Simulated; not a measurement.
# Pt under changes of volume

One of the cells (15.904 Å³/atom); the others are scaled copies at fixed shape and fractional positions:

```
Pt
1.0
    -1.58422    1.58422    1.58422
     1.58422   -1.58422    1.58422
     1.58422    1.58422   -1.58422
Pt
1
Direct
  0.00000 0.00000 0.00000
```

This isn't the form of Pt at room conditions, which is fcc.

* Program: an electronic-structure code
* Functional: r2SCAN
* Potentials or basis: all-electron LAPW, scalar-relativistic
* Cutoff: 277 eV (chosen from the basis error)
* Basis error allowed: 0.001 eV/atom
* k mesh: 12 × 12 × 12
* Occupations: fermi-dirac, width 0.05 eV
* Spin: no spin polarisation

```tsv
volume (Å³/atom)	energy over the lowest point (meV/atom)	pressure (GPa)
14.950	?	?
15.268	1.09	3.4
15.586	0.00	-2.0
15.904	9.07	-6.8
16.222	27.03	-11.0
16.540	52.75	-14.7
16.858	85.24	-17.8
```

Q: What does the run at 14.950 Å³/atom give?

A: Energy over the lowest point 13.75 meV/atom; pressure 9.6 GPa.

Worked out: A Birch-Murnaghan fit of order 3 (a polynomial in V^(-2/3)) to the other rows has its minimum at 15.46 Å³/atom with B0 = V·E''(V) = 262 GPa and B' = 5.5. It gives 13.80 meV/atom at 14.950 Å³/atom, against the run's 13.75, and -dE/dV = 9.6 GPa, against 9.6.

Energies are extrapolated to zero smearing.

Time and hardware: 7 timed runs behind this (r2SCAN single point) needed 13 to 14 s of wall time each (median 13 s), on one thread of Arm Neoverse V2. Launch command: `dft run input.yaml --threads 1 --pin off --max-ram 3072MiB --backend cpu --events-out ev --progress --plain --runs-dir out`. The hosts were shared, and the program was a development build.
